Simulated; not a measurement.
From a trial cell to the properties of LiVO₂

The computed numbers are results of PBE+U (U_eff = 3.2 eV on V 3d), scalar-relativistic (collinear spin) in a plane-wave PAW code at 420 eV, Γ-centred 10×10×5 mesh, 0.05 eV Gaussian smearing; PAW files: the program's generated set soft_2.

The chain of runs began from a cell as deposited in COD, expanded in volume.

The start:

```yaml
crystal:
  lattice:
    - [1.42336, 0.82178, 4.94083]
    - [-1.42336, 0.82178, 4.94083]
    - [0.00000, -1.64356, 4.94083]
  atoms:
    - { symbol: Li, position: [0.00000, 0.00000, 0.00000] }
    - { symbol: V, position: [0.50000, 0.50000, 0.50000] }
    - { symbol: O, position: [0.24180, 0.24180, 0.24180] }
    - { symbol: O, position: [0.75820, 0.75820, 0.75820] }
```

Moments typed, the run going on from the state of an earlier one (μB, in the order of the atoms): 0.0, 2.0, 0.0, 0.0.

The first steps of the search for zero pressure:

```
run  level  k-mesh        kind  V (Å³/atom)  P (GPa)  gap on the mesh (eV)  largest moment (μB)
  1  PBE+U   8×8×8  fixed cell         8.67     18.5                  1.87                 1.51
```

(1) At which volume does PBE+U reach zero pressure?

Answer:

(1) 9.33 Å³/atom, about 7.6 % over the start.

The steps that followed:

```
run  level    k-mesh                                                       kind  V (Å³/atom)  P (GPa)  E − E(final) (meV/atom)  gap on the mesh (eV)  largest moment (μB)
  2  PBE+U     8×8×8                      shape and atoms relaxed, volume fixed         8.67     10.9                        –                  1.94                 1.54
  3  PBE+U     8×8×8                      shape and atoms relaxed, volume fixed         9.30      1.1                        –                  1.96                 1.57
  4  PBE+U     8×8×8                      shape and atoms relaxed, volume fixed         9.39      0.0                        –                  1.97                 1.57
  5  PBE+U  10×10×10                      shape and atoms relaxed, volume fixed         9.39      0.0                     10.3                  1.93                 1.57
  6  PBE+U  10×10×10                      shape and atoms relaxed, volume fixed         9.35      0.4                     10.3                  1.93                 1.57
  7  PBE+U  10×10×10                      shape and atoms relaxed, volume fixed         9.38      0.0                     10.3                  1.93                 1.57
  8  PBE+U   10×10×5  shape and atoms relaxed, volume fixed, new magnetic order         9.38     -0.6                      0.1                  1.74                 1.52
  9  PBE+U   10×10×5  shape and atoms relaxed, volume fixed, new magnetic order         9.34     -0.2                      0.0                  1.74                 1.52
 10  PBE+U   10×10×5  shape and atoms relaxed, volume fixed, new magnetic order         9.33      0.0                      0.0                  1.74                 1.52
```

Cell and atoms are those of this level's equilibrium.

The final structure (symmetry read at 0.01 Å). It takes space group C2/m (No. 12, monoclinic). The conventional cell has a = 5.164 Å, b = 2.955 Å, c = 5.207 Å, α = 90.00°, β = 110.01°, γ = 90.00°. Around Li (site symmetry 2/m) lie 6 O at 2.16 to 2.17 Å. V (site symmetry 2/m) has 6 O at 2.03 to 2.08 Å as nearest neighbours. O (site symmetry m) has 3 V at 2.03 to 2.08 Å and 3 Li at 2.16 to 2.17 Å as nearest neighbours. (Shells end 15 % past the nearest neighbour.)

| atom | site | symmetry | x | y | z |
| --- | --- | --- | --- | --- | --- |
| Li | 2a | 2/m | 0.0000 | 0.0000 | 0.0000 |
| V | 2d | 2/m | 0.0000 | 0.5000 | 0.5000 |
| O | 4i | m | 0.2392 | 0.0000 | 0.7296 |

Of 4 converged starts of the open shells, 4 reached the lowest state found. Among 6 magnetic starts the lowest energy, to 0.5 meV/atom, came from: antiferromagnetic, doubled cell, propagation vector (0, 1/2, 1/2). The next state (antiferromagnetic, doubled cell, propagation vector (1/2, 1/2, 1/2)) lies 7.4 meV/atom higher. At the final geometry the gap, band path included, is 1.70 eV and the site spin moments are V 1.52, -1.52 μB. The equation of state gives B0 = 115 GPa and B0′ = 4.3. The runs in the table took roughly 16 core-minutes.

**Why it comes out so.**

Within 0.6 eV of the edges the projected states are 63 % V 3d at the top of the valence band and 89 % V 3d at the bottom of the conduction band. The 3d shell leads at both edges but is strongly mixed, between the Mott–Hubbard and the charge-transfer pattern.

Shannon's ionic radii give a check on the bond lengths: Li⁺ with 6 neighbours 0.76 Å + O²⁻ 1.40 Å = 2.16 Å against a computed mean of 2.16 Å; V³⁺ with 6 neighbours 0.64 Å + O²⁻ 1.40 Å = 2.04 Å against a computed mean of 2.05 Å. Sums and bonds agree within 3 %, so ion sizes set the bond lengths.

Bader charges against formal ones: Li +0.90 (+1), V +1.86 (+3), O −1.38 (−2). The cations give up 69 % of the formal charge; Bader charges stay under formal ones because the anions' density reaches into the cations' basins.

Open d and f shells can converge to several self-consistent states; this is the one that the run reached. Site moments are of spin, integrated over atomic spheres.
